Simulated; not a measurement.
Relaxed bulk ScAl:

```
Sc Al
1.0
     3.34440    0.00000    0.00000
     0.00000    3.34440    0.00000
     0.00000    0.00000    3.34440
Sc Al
1 1
Direct
  0.50000 0.50000 0.50000
  0.00000 0.00000 0.00000
```

Miller indices refer to the conventional cell of Pm-3m (No. 221), a = 3.344 Å, b = 3.344 Å, c = 3.344 Å, α = 90.00°, β = 90.00°, γ = 90.00°.

The (100) slab of 9 planes, 13.4 Å thick with 15 Å of vacuum as cut; outer planes Sc (top) and Sc (bottom).

These are results of DFT PBEsol, scalar-relativistic, plane waves, PAW, not measurements. Settings: cutoff 420 eV, Γ-centred mesh 10×10×1 on the computed 9-atom cell, Gaussian smearing of 0.10 eV; no spin polarisation. The cell repeats along c with a dipole correction in the vacuum.

The slab isn't stoichiometric (Sc5Al4), so its surface energy depends on the chemical potentials; it is given with the excess atoms taken from the element's standard state, a limit at which the compound may itself be unstable, so the figure can be too low.

With the atoms at the bulk's places:

```json
{
  "Surface energy with the excess atoms taken from the elements": "1.39 J/m²",
  "Work function": "3.42 eV"
}
```

(1) What changes when all atoms relax within this surface cell and its symmetry?

Results:

(1) The energy falls by 0.010 J/m² a face, and the largest move is 0.04 Å.

```
Surface energy with the excess atoms taken from the elements : 1.38 J/m²
Work function                                                : 3.42 eV
```

| plane (bottom to top) | atoms | spacing to next, bulk (Å) | relaxed (Å) | change (%) |
| --- | --- | --- | --- | --- |
| 1 | Sc | 1.672 | 1.624 | -2.9 |
| 2 | Al | 1.672 | 1.723 | +3.0 |
| 3 | Sc | 1.672 | 1.664 | -0.5 |
| 4 | Al | 1.672 | 1.672 | 0.0 |
| 5 | Sc | 1.672 | 1.672 | 0.0 |
| 6 | Al | 1.672 | 1.664 | -0.5 |
| 7 | Sc | 1.672 | 1.723 | +3.0 |
| 8 | Al | 1.672 | 1.624 | -2.9 |
| 9 | Sc |  |  |  |

Timing: 6 of the runs behind this took 0.42 s to 2.2 min of wall time each (median 8.2 s), on 1 to 4 threads of AMD EPYC 7R43 (Zen 3) or Arm Neoverse V2 (where recorded). Of these: PBEsol cell relaxation (2 atoms), 5.8 s on 2 threads; PBEsol single point (2 runs, 2 to 9 atoms), 1.6 to 30 s each on one thread; PBEsol relaxation (9 atoms), 2.2 min on one thread. The times give a sense of scale, and aren't a controlled comparison. Some hosts were shared, and the program was a development build.
